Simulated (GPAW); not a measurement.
# Cu (Fm-3m) in GPAW: a series of runs, part 2 of 2

GPAW 26.7.0. The steps go on from the part before.

### Step 4. Single point, PBE

run.py reads:

```python
from ase import Atoms
from ase.dft.bandgap import bandgap
from ase.io import write
from ase.units import GPa
from gpaw import GPAW, PW

atoms = Atoms(['Cu'],
              cell=[[0.0, 1.8075, 1.8075],
                    [1.8075, 0.0, 1.8075],
                    [1.8075, 1.8075, 0.0]],
              scaled_positions=[[0.0, 0.0, 0.0]],
              pbc=True)

calc = GPAW(mode=PW(600),
            xc='PBE',
            kpts={'size': (13, 13, 13), 'gamma': True},
            occupations={'name': 'methfessel-paxton', 'order': 0, 'width': 0.017},
            nbands=14,
            convergence={'density': 1e-05, 'energy': 1e-05},
            maxiter=150,
            txt='gpaw.txt')
atoms.calc = calc
energy = atoms.get_potential_energy()
forces = atoms.get_forces()
stress = atoms.get_stress()
calc.write('gs.gpw')
write('result.traj', atoms)
print(f'Energy: {energy:.6f} eV')
print('Forces (eV/A):')
print(forces.round(4))
print('Stress (GPa):', (stress / GPa).round(3))
print('Fermi level:', round(calc.get_fermi_level(), 4), 'eV')
print(f'Gap: {bandgap(calc)[0]:.4f} eV, direct: {bandgap(calc, direct=True)[0]:.4f} eV')
```

Potentials or basis: GPAW PAW data sets (gpaw-data 1.2.1), pw.

Run with:

```console
$ OMP_NUM_THREADS=1 python run.py
```

gpaw.txt:

```text
__  _  _
 | _ |_)|_||  |
 |__||  | ||/\| - 26.7.0

Input parameters:
  mode=PW(ecut=600.0),
  convergence={'density': 1e-05, 'energy': 1e-05},
  kpts=MonkhorstPack(size=(13, 13, 13), gamma=True),
  maxiter=150,
  nbands=14,
  occupations=Occupations(name='methfessel-paxton', order=0, width=0.017),
  xc=XC(name='PBE')

Diagonalizing LCAO Hamiltonian
Converting LCAO to pw mode

       Cu

Atoms  # Å, Bohr magnetons
|   | symbol |        x |        y |        z |    initial magnetic moments |
|---|--------|----------|----------|----------|-----------------------------|
| 0 |     Cu | 0.000000 | 0.000000 | 0.000000 | ( 0.0000,  0.0000,  0.0000) |

Unit cell  # Å
| periodic |        x |        y |        z |  lengths |    angles |
|----------|----------|----------|----------|----------|-----------|
|      yes | 0.000000 | 1.807500 | 1.807500 | 2.556191 | 60.000000 |
|      yes | 1.807500 | 0.000000 | 1.807500 | 2.556191 | 60.000000 |
|      yes | 1.807500 | 1.807500 | 0.000000 | 2.556191 | 60.000000 |

Number of symmetries: 48
Symmetry operations  # r_c * U_cc + t_c -> r_c
|    | kind |            matrix            |
|----|------|------------------------------|
|  0 |  σ   |  1, 0, 0,  1, 0,-1,  1,-1, 0 |
|  1 |  C2  |  1, 0, 0,  1,-1, 0,  1, 0,-1 |
|  2 |  E   |  1, 0, 0,  0, 1, 0,  0, 0, 1 |
|  3 |  σ   |  1, 0, 0,  0, 0, 1,  0, 1, 0 |
|  4 |  C4  |  1, 0,-1,  1, 0, 0,  1,-1, 0 |
|  5 |  S6  |  1, 0,-1,  1,-1, 0,  1, 0, 0 |
|  6 |  σ   |  1, 0,-1,  0, 1,-1,  0, 0,-1 |
|  7 |  C3  |  1, 0,-1,  0, 0,-1,  0, 1,-1 |
|  8 |  S6  |  1,-1, 0,  1, 0, 0,  1, 0,-1 |
|  9 |  C4  |  1,-1, 0,  1, 0,-1,  1, 0, 0 |
[... 144 lines left out ...]
- Maximum integral of absolute [eigenst]ate change: 4e-08 eV^2 / valence electron
maximum number of iterations: 150

SCF iterations
|iter     | |      energy | eigst |  dens |
|---------|-|-------------|-------|-------|
|iter:   1| |   -4.630518 | -0.41 |       |
|iter:   2| |   -4.257763 | -2.97 | -0.89 |
|iter:   3| |   -3.689724 | -1.94 | -0.99 |
|iter:   4| |   -3.679673 | -4.16 | -1.79 |
|iter:   5| |   -3.672404 | -3.54 | -1.95 |
|iter:   6| |   -3.672410 | -6.50 | -3.54 |
|iter:   7| |   -3.672408c| -6.20 | -3.55 |
|iter:   8| |   -3.672408c| -8.73c| -4.44 |
|iter:   9| |   -3.672408c| -8.42c| -5.14c|

Converged in 9 steps
Energy contributions relative to reference atoms: (reference = -45021.451841)

Energy contributions:
  Kinetic:         -11.950299
  Coulomb:           9.321943
  Zero:              0.051948
  External:          0.000000
  Xc:               -1.095954
  Entropy:          -0.000092
  Spinorbit:         0.000000
  ----------------------------
  Free energy:      -3.672454
  Extrapolated:     -3.672408

dipole moment: (-7.877873, -7.877873, -7.877873)  # |e|*Ang

Fermi level: 8.257
Eigenvalues  # (at kpt = [0.000, 0.000, 0.000])
| band index |      eig [eV] | occ [0-2] |
|------------|---------------|-----------|
|          0 |        -1.326 |     2.000 |
|          1 |         5.025 |     2.000 |
|          2 |         5.025 |     2.000 |
|          3 |         5.025 |     2.000 |
|          4 |         5.844 |     2.000 |
|          5 |         5.844 |     2.000 |
|          6 |        31.045 |     0.000 |
|          7 |        33.456 |     0.000 |
|          8 |        33.456 |     0.000 |
|          9 |        33.456 |     0.000 |
|         10 |        35.692 |     0.000 |
|         11 |        35.692 |     0.000 |
|         12 |        35.692 |     0.000 |
|         13 |        39.535 |     0.000 |

No gap
No difference between direct/indirect transitions

Forces  # eV/Ang
|       x |        y |       z |
|---------|----------|---------|
| 0.00000 | -0.00000 | 0.00000 |  # Cu   0

Stress tensor  # eV/Ang^3
|         x |         y |         z |
|-----------|-----------|-----------|
| -0.019169 |  0.000000 | -0.000000 |
|  0.000000 | -0.019169 | -0.000000 |
| -0.000000 | -0.000000 | -0.019169 |

# Writing to gs.gpw (mode='')
```

stdout:

```text
Energy: -3.672408 eV
Forces (eV/A):
[[ 0. -0.  0.]]
Stress (GPa): [-3.071 -3.071 -3.071 -0.    -0.     0.   ]
Fermi level: 8.2565 eV
Gap: 0.0000 eV, direct: 0.0000 eV
```

What came out:

```yaml
Free_energy: -3.6725 eV
Pressure: 3.1 GPa
Band_gap_on_the_k_mesh: none (metal or under the smearing width)
```

Levels at points of the mesh, in eV from the Fermi level:
```tsv
k point	band 2	band 3	band 4	band 5	band 6	band 7	band 8	band 9	band 10
(0.00, 0.00, 0.00)	-3.23	-3.23	-3.23	-2.41	-2.41	22.79	25.20	25.20	25.20
```

Caveat: with these Cu and Au data sets, volumes or pressures lay over 1.5 % or 2 GPa off other programs in two to four cells of ten.

### Step 5. Single point, PBE

Changes to run.py since step 4:

```diff
@@ -16,3 +16,3 @@
             kpts={'size': (13, 13, 13), 'gamma': True},
-            occupations={'name': 'methfessel-paxton', 'order': 0, 'width': 0.017},
+            occupations={'name': 'methfessel-paxton', 'order': 0, 'width': 0.018000000000000002},
             nbands=14,
```

Potentials or basis: GPAW PAW data sets (gpaw-data 1.2.1), pw.

Run with:

```console
$ OMP_NUM_THREADS=1 python run.py
```

gpaw.txt:

```text
__  _  _
 | _ |_)|_||  |
 |__||  | ||/\| - 26.7.0

Input parameters:
  mode=PW(ecut=600.0),
  convergence={'density': 1e-05, 'energy': 1e-05},
  kpts=MonkhorstPack(size=(13, 13, 13), gamma=True),
  maxiter=150,
  nbands=14,
  occupations=Occupations(name='methfessel-paxton', order=0, width=0.018000000000000002),
  xc=XC(name='PBE')

Diagonalizing LCAO Hamiltonian
Converting LCAO to pw mode

       Cu

Atoms  # Å, Bohr magnetons
|   | symbol |        x |        y |        z |    initial magnetic moments |
|---|--------|----------|----------|----------|-----------------------------|
| 0 |     Cu | 0.000000 | 0.000000 | 0.000000 | ( 0.0000,  0.0000,  0.0000) |

Unit cell  # Å
| periodic |        x |        y |        z |  lengths |    angles |
|----------|----------|----------|----------|----------|-----------|
|      yes | 0.000000 | 1.807500 | 1.807500 | 2.556191 | 60.000000 |
|      yes | 1.807500 | 0.000000 | 1.807500 | 2.556191 | 60.000000 |
|      yes | 1.807500 | 1.807500 | 0.000000 | 2.556191 | 60.000000 |

Number of symmetries: 48
Symmetry operations  # r_c * U_cc + t_c -> r_c
|    | kind |            matrix            |
|----|------|------------------------------|
|  0 |  σ   |  1, 0, 0,  1, 0,-1,  1,-1, 0 |
|  1 |  C2  |  1, 0, 0,  1,-1, 0,  1, 0,-1 |
|  2 |  E   |  1, 0, 0,  0, 1, 0,  0, 0, 1 |
|  3 |  σ   |  1, 0, 0,  0, 0, 1,  0, 1, 0 |
|  4 |  C4  |  1, 0,-1,  1, 0, 0,  1,-1, 0 |
|  5 |  S6  |  1, 0,-1,  1,-1, 0,  1, 0, 0 |
[... 144 lines left out ...]

convergence criteria:
- Maximum integral of absolute [dens]ity change: 1e-05 electrons / valence electron
- Maximum [total energy] change in last 3 cyles: 1e-05 eV / valence electron
- Maximum integral of absolute [eigenst]ate change: 4e-08 eV^2 / valence electron
maximum number of iterations: 150

SCF iterations
|iter     | |      energy | eigst |  dens |
|---------|-|-------------|-------|-------|
|iter:   1| |   -4.630520 | -0.41 |       |
|iter:   2| |   -4.257764 | -2.97 | -0.89 |
|iter:   3| |   -3.689695 | -1.94 | -0.99 |
|iter:   4| |   -3.679669 | -4.16 | -1.79 |
|iter:   5| |   -3.672403 | -3.54 | -1.95 |
|iter:   6| |   -3.672408 | -6.50 | -3.54 |
|iter:   7| |   -3.672406c| -6.20 | -3.55 |
|iter:   8| |   -3.672406c| -8.73c| -4.44 |
|iter:   9| |   -3.672406c| -8.42c| -5.14c|

Converged in 9 steps
Energy contributions relative to reference atoms: (reference = -45021.451841)

Energy contributions:
  Kinetic:         -11.949873
  Coulomb:           9.321605
  Zero:              0.051946
  External:          0.000000
  Xc:               -1.096031
  Entropy:          -0.000106
  Spinorbit:         0.000000
  ----------------------------
  Free energy:      -3.672459
  Extrapolated:     -3.672406

dipole moment: (-7.877861, -7.877861, -7.877861)  # |e|*Ang

Fermi level: 8.257
Eigenvalues  # (at kpt = [0.000, 0.000, 0.000])
| band index |      eig [eV] | occ [0-2] |
|------------|---------------|-----------|
|          0 |        -1.326 |     2.000 |
|          1 |         5.025 |     2.000 |
|          2 |         5.025 |     2.000 |
|          3 |         5.025 |     2.000 |
|          4 |         5.844 |     2.000 |
|          5 |         5.844 |     2.000 |
|          6 |        31.045 |     0.000 |
|          7 |        33.456 |     0.000 |
|          8 |        33.456 |     0.000 |
|          9 |        33.456 |     0.000 |
|         10 |        35.692 |     0.000 |
|         11 |        35.692 |     0.000 |
|         12 |        35.692 |     0.000 |
|         13 |        39.535 |     0.000 |

No gap
No difference between direct/indirect transitions

Forces  # eV/Ang
|       x |        y |        z |
|---------|----------|----------|
| 0.00000 | -0.00000 | -0.00000 |  # Cu   0

Stress tensor  # eV/Ang^3
|         x |         y |         z |
|-----------|-----------|-----------|
| -0.019166 |  0.000000 |  0.000000 |
|  0.000000 | -0.019166 |  0.000000 |
|  0.000000 |  0.000000 | -0.019166 |

# Writing to gs.gpw (mode='')
```

stdout:

```text
Energy: -3.672406 eV
Forces (eV/A):
[[ 0. -0. -0.]]
Stress (GPa): [-3.071 -3.071 -3.071  0.     0.     0.   ]
Fermi level: 8.2566 eV
Gap: 0.0000 eV, direct: 0.0000 eV
```

Results:

* Free energy: -3.6725 eV
* Pressure: 3.1 GPa
* Band gap on the k mesh: none (metal or under the smearing width)

Caveat: with these Cu and Au data sets, volumes or pressures lay over 1.5 % or 2 GPa off other programs in two to four cells of ten.

### Step 6. Summary

| smearing | gap on the mesh (eV) | pressure (GPa) |
| --- | --- | --- |
| gaussian 0.015 eV | none | 3.1 |
| gaussian 0.016 eV | none | 3.1 |
| gaussian 0.017 eV | none | 3.1 |
| gaussian 0.018 eV | none | 3.1 |

Alike in all rows: task single point; level PBE; potentials or basis GPAW PAW data sets (gpaw-data 1.2.1), pw; no spin polarisation; cell as given; k mesh 13 × 13 × 13; cutoff (eV) 600.

Every run on the cell as given and a fine mesh finds a metal.

Caveats: with these Cu and Au data sets, volumes or pressures lay over 1.5 % or 2 GPa off other programs in two to four cells of ten.

Absolute energies hang on the potentials; compare differences alone.
